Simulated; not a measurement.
CuTe (space group Pmmn) relaxed with several functionals (plane waves to 420 eV, scalar-relativistic PAW, no spin-orbit coupling, symmetry kept). The database cell has 22.45 Å³/atom; its temperature or method isn't stated, so the comparison with it is no error of the functional. No moments.

| functional | conventional cell | V (Å³/atom) | against the database cell (%) | gap on mesh (eV) | largest moment (μB) |
| --- | --- | --- | --- | --- | --- |
| PBE+D3(BJ) | a = 3.157 Å, b = 3.972 Å, c = 6.800 Å, α = 90.00°, β = 90.00°, γ = 90.00° | 21.32 | -5.0 | 0.00 | 0.00 |
| LDA | a = 3.211 Å, b = 3.859 Å, c = 6.867 Å, α = 90.00°, β = 90.00°, γ = 90.00° | 21.27 | -5.3 | 0.00 | 0.00 |

Cost: 2 runs of about 12 core-minutes in all, on Arm Neoverse V1 (shared hosts).